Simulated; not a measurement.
The calculation used an electronic-structure code, DFT PBE, scalar-relativistic, plane waves, PAW. All cells share a 420 eV cutoff and Γ-centred k meshes spaced at most about 0.3 Å⁻¹ (about 0.25 or finer for metals, 2π included). No spin polarisation.

These are static total energies at zero pressure.

Task: Which of these relaxed structures of BiTe is the lowest in energy?
A.

Space group F-43m (No. 216). a = 7.229 Å, b = 7.229 Å, c = 7.229 Å, α = 90.00°, β = 90.00°, γ = 90.00°
```
atom  site  symmetry       x       y       z
  Bi    4a      -43m  0.0000  0.0000  0.0000
  Te    4c      -43m  0.2500  0.2500  0.2500
```

B.

Space group R-3m:H (No. 166). a = 4.850 Å, b = 4.850 Å, c = 9.919 Å, α = 90.00°, β = 90.00°, γ = 120.00°
```
atom  site  symmetry       x       y       z
  Bi    3a       -3m  0.0000  0.0000  0.0000
  Te    3b       -3m  0.3333  0.6667  0.1667
```

C.

Space group P6/mmm (No. 191). a = 3.418 Å, b = 3.418 Å, c = 6.426 Å, α = 90.00°, β = 90.00°, γ = 120.00°
```
atom  site  symmetry       x       y       z
  Bi    1b     6/mmm  0.0000  0.0000  0.5000
  Te    1a     6/mmm  0.0000  0.0000  0.0000
```

Result: B. The next of these, C, lies 171 meV/atom higher. Forms: B R-3m; C P6/mmm; A zinc blende type, F-43m. Counting Te atoms around Bi (those within 1.25 times the shortest such distance or 1.15 times the sum of covalent radii): B has Bi 6; C has Bi 2; A has Bi 4. Origin: A and C, invented; B, reached from a Materials Project cell, among other starts. The lowest form computed isn't among them: it has space group P-3m1 (No. 164), 36.3 Å³/atom, is reached from a cell as deposited in COD and lies 126 meV/atom below the best shown.

Spin–orbit coupling, which can matter for Bi and Te, is left out. In R-3m, P6/mmm, F-43m an odd number of electrons in the primitive cell allows no gap without spin; a larger cell or a magnetic state could open one. Cells relaxed within their symmetry can be saddle points. Some structure types and database cells were kept out of the candidates from the start, so a known form may be missing.
